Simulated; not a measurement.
Runs of the program on TiSi. The structure is orthorhombic, space group Amm2 (No. 38). The conventional cell has a = 3.799 Å, b = 3.613 Å, c = 4.279 Å, α = 90.00°, β = 90.00°, γ = 90.00°. Ti (site symmetry mm2) has 8 Si at 2.62 to 2.90 Å and 4 Ti at 2.80 Å as nearest neighbours. Si (site symmetry mm2) has 8 Ti at 2.62 to 2.90 Å and 4 Si at 2.80 Å as nearest neighbours. The cell comes from a database or a generator and needn't be the stable form of this composition.

```tsv
screening (1/Å)	gap on the mesh (eV)	pressure (GPa)	largest force (eV/Å)
0.15	none	(b)	0.03
0.4	none	-1.2	0.03
0.2	none	(a)	0.02
0.6	none	-0.6	0.04
0.3	none	-1.4	0.02
0.1	none	-1.9	0.04
```

Alike in all rows: task single point; level HSE06 form with a typed share of exact exchange; potentials or basis built-in PAW; no spin polarisation; cell as given; k mesh 4 × 5 × 5; cutoff (eV) 420; smearing fermi-dirac 0.05 eV; the mesh is coarse, so values aren't converged.

Task: Fill in the values left out.

Result: (a) -1.7; (b) -1.8.

Caveats: all runs use coarse meshes; the PAW data sets come from PBE, with cores solved anew for the run's functional, which leaves a small shift of forces and pressure; the thresholds are loose for stress.

A gap of «none» marks a metal or a gap under the smearing width.

Cost: 6 timed runs behind this (inputs of 2 atoms) took 19 to 30 s of wall time each (median 20 s), on 2 threads of Intel Xeon at 2.7 GHz. Launch command: `dft run input.yaml --threads 2 --pin off --max-ram 5632MiB --backend cpu --events-out ev --progress --plain --runs-dir out`. The hosts were shared with other jobs. The program was a development build.
